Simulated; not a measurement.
# LaN under changes of volume

One of the cells (18.666 Å³/atom); the others are scaled copies at fixed shape and fractional positions:

```xyz
4
Lattice="4.4585 0.0000 0.0000 0.0000 4.4585 0.0000 0.0000 0.0000 3.7561" Properties=species:S:1:pos:R:3 pbc="T T T"
La    0.0000    2.2292    2.7739
La    2.2292    0.0000    0.9822
N     0.0000    0.0000    0.0000
N     2.2292    2.2292    0.0000
```

The cell comes from a database or a generator and needn't be the stable form of this composition.

| Item | Value |
| --- | --- |
| Program | unnamed code |
| Functional | r2SCAN |
| Potentials or basis | all-electron LAPW, scalar-relativistic |
| Cutoff | 232 eV (chosen from the basis error) |
| Basis error allowed | 0.002 eV/atom |
| k mesh | 6 × 6 × 7 |
| Occupations | fermi-dirac, width 0.05 eV |
| Spin | no spin polarisation |

```tsv
volume (Å³/atom)	energy over the lowest point (meV/atom)	pressure (GPa)	gap on the mesh (eV)	largest force (eV/Å)
17.546	?	?	?	?
17.919	7.07	4.1	2.01	0.538
18.293	0.66	1.5	2.01	0.272
18.666	0.00	-0.9	2.01	0.025
19.039	4.58	-3.0	2.00	0.205
19.413	13.86	-4.9	2.00	0.419
19.786	27.42	-6.7	1.99	0.618
```

Q: What does the run at 17.546 Å³/atom give?

A: Energy over the lowest point 19.86 meV/atom; pressure 7.0 GPa; gap on the mesh 2.01 eV; largest force 0.824 eV/Å.

Worked out: A Birch-Murnaghan fit of order 3 (a polynomial in V^(-2/3)) to the other rows has its minimum at 18.52 Å³/atom with B0 = V·E''(V) = 115 GPa and B' = 3.9 at fixed shape and positions, which overstates the stiffness. It gives 19.82 meV/atom at 17.546 Å³/atom, against the run's 19.86, and -dE/dV = 6.9 GPa, against 7.0. A straight line through the other rows of the gap, of slope -0.201 eV per unit of ln V, extrapolates to 2.02 eV, against the run's 2.01.

Energies are extrapolated to zero smearing.

Caveats: spin-orbit coupling is left out, which moves the levels of the heavy elements; an odd mesh through Γ misses points on the zone boundary, where band edges often lie.

Timing: 7 timed runs behind this (r2SCAN single point; inputs of 4 atoms) needed 22 to 24 s of wall time each (median 23 s), on 4 threads of Intel Xeon at 2.5 GHz (Skylake/Cascade Lake). Launch command: `dft run input.yaml --threads 4 --pin off --max-ram 12288MiB --backend cpu --events-out ev --progress --plain --runs-dir out`. The hosts were shared, so the times are rough. The program was a development build.
